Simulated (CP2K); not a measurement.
Runs of CP2K 2026.2 on GaAs. It takes space group F-43m (No. 216, cubic). The conventional cell has a = 5.654 Å, b = 5.654 Å, c = 5.654 Å, α = 90.00°, β = 90.00°, γ = 90.00°. As (site symmetry -43m) has 4 Ga at 2.45 Å as nearest neighbours. Around Ga (site symmetry -43m) lie 4 As at 2.45 Å. 

```tsv
potentials or basis	gap on the mesh (eV)	pressure (GPa)
GTH_POTENTIALS As GTH-PBE-q5, Ga GTH-PBE-q13; DZVP-MOLOPT-SR-GTH basis	0.50	(a)
POTENTIAL_UZH As GTH-PBE0-q5, Ga GTH-PBE0-q13; DZVP-MOLOPT-SR-GTH basis	0.63	4.8
GTH_POTENTIALS As GTH-BLYP-q5, Ga GTH-BLYP-q13; DZVP-MOLOPT-SR-GTH basis	0.46	3.6
GTH_POTENTIALS As GTH-PADE-q5, Ga GTH-PADE-q13; DZVP-MOLOPT-SR-GTH basis	0.54	(b)
POTENTIAL_UZH As GTH-SCAN-q5, Ga GTH-SCAN-q13; DZVP-MOLOPT-SR-GTH basis	(c)	3.0
```

Alike in all rows: task band structure; level PBE; no spin polarisation; cell as given; k mesh 8 × 8 × 8; smearing fermi-dirac 0.05 eV.

Fill in the values left out.

(a) 4.2; (b) 2.0; (c) 0.66.

Caveats: the basis of atomic orbitals isn't converged, which shifts pressures, moduli and gaps; the run breaks the cell's symmetry a little; the potentials were made for another functional, which shifts forces and pressure (some runs).

A k mesh can miss the band edges, and the runs leave out spin-orbit coupling on As, Ga.

Cost: 5 timed runs behind this (PBE band structure; inputs of 2 atoms) took 24 to 25 s of wall time each (median 24 s), on one thread of Arm Neoverse V2. Launch command: `OMP_NUM_THREADS=1 cp2k.psmp -i gaas_bands.inp -o gaas_bands.out`. The hosts were shared with other jobs, which can slow a run.
